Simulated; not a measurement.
SnSb (Stistaite):

```
CELL_PARAMETERS angstrom
2.15341 1.24327 3.57375
-2.15341 1.24327 3.57375
0.00000 -2.48655 3.57375
ATOMIC_POSITIONS crystal
Sb 0.50000 0.50000 0.50000
Sn 0.00000 0.00000 0.00000
```

- Program: an electronic-structure code
- Task: relaxation of cell and atoms
- Functional: LDA
- Potentials or basis: all-electron LAPW, scalar-relativistic
- Basis error allowed: 0.001 eV/atom
- k mesh: 8 × 8 × 8
- Occupations: fermi-dirac, width 0.05 eV
- Spin: no spin polarisation

At the start: volume 28.70 Å³/atom.

**Question.** How do energy, volume and symmetry change on relaxing?

**Answer.** Over 5 steps the energy falls by 9.8 meV/atom and the volume is 27.53 Å³/atom (-4.1 %); space group Fm-3m (No. 225, to 0.05 Å).

Step by step:
```csv
step,energy change (eV),largest force (eV/Å),volume (Å³)
1,0.0000,0.0000,57.41
2,-0.0127,0.0000,53.71
3,-0.0194,0.0000,55.19
4,-0.0195,0.0000,55.06
5,-0.0195,0.0000,55.06
```

Final structure:
```
Sb Sn
1.0
     2.13514    1.23272    3.48684
    -2.13514    1.23272    3.48684
     0.00000   -2.46545    3.48684
Sb Sn
1 1
Direct
  0.50000 0.50000 0.50000
  0.00000 0.00000 0.00000
```

Cost: the LDA cell relaxation behind this (2 atoms in its input) took 19 s on one thread of AMD EPYC 9R45 (Zen 5), with a peak memory of 0.48 GiB. Launch command: `dft run input.yaml --threads 1 --pin off --max-ram 3072MiB --backend cpu --events-out ev --progress --plain --runs-dir out`. The host was shared with other jobs. The program was a development build.
